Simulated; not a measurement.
Relaxed sheet of CdCl2:

```yaml
crystal:
  lattice:
    - [3.84841, 0.00000, 0.00000]
    - [-1.92420, 3.33282, 0.00000]
    - [0.00000, 0.00000, 31.75691]
  periodic: [true, true, false]
  atoms:
    - { symbol: Cl, position: [0.00000, 0.00000, 0.45417] }
    - { symbol: Cd, position: [0.66667, 0.33333, 0.50000] }
    - { symbol: Cl, position: [0.33333, 0.66667, 0.54583] }
```

Method: DFT PBE+D3(BJ), scalar-relativistic, plane waves, PAW. Settings: cutoff 420 eV, Γ-centred mesh 9×9×1 on the computed 3-atom cell, Gaussian smearing of 0.02 eV; no spin polarisation. The sheet is isolated along c (Coulomb cut-off).

Atoms relax at each strain; stress is positive in compression. Unstrained: gap 3.97 eV, thickness 2.911 Å.

(1) Which strain in the plane gives ΔE (meV/cell) = 12.4, σxx (N/m) = -0.74, σyy (N/m) = -0.74?

An odd mesh misses points on the zone edge, so a gap read on it can be too wide.

## Answers

(1) Biaxial strain of +2 %. Stress that grows in proportion gives ΔE = ½σεA, with A = 12.83 Å² unstrained and both stresses added, so ε is about +2.1 %; negative stress means stretching. The gap is then 3.91 eV.

Time and hardware: 7 of the runs behind this (inputs of 3 atoms) needed 3.3 to 68 s of wall time each (median 51 s), on 1 to 2 threads of Intel Xeon 6975P-C (Granite Rapids), where recorded. Some hosts were shared, so the times are rough. The program was a development build.
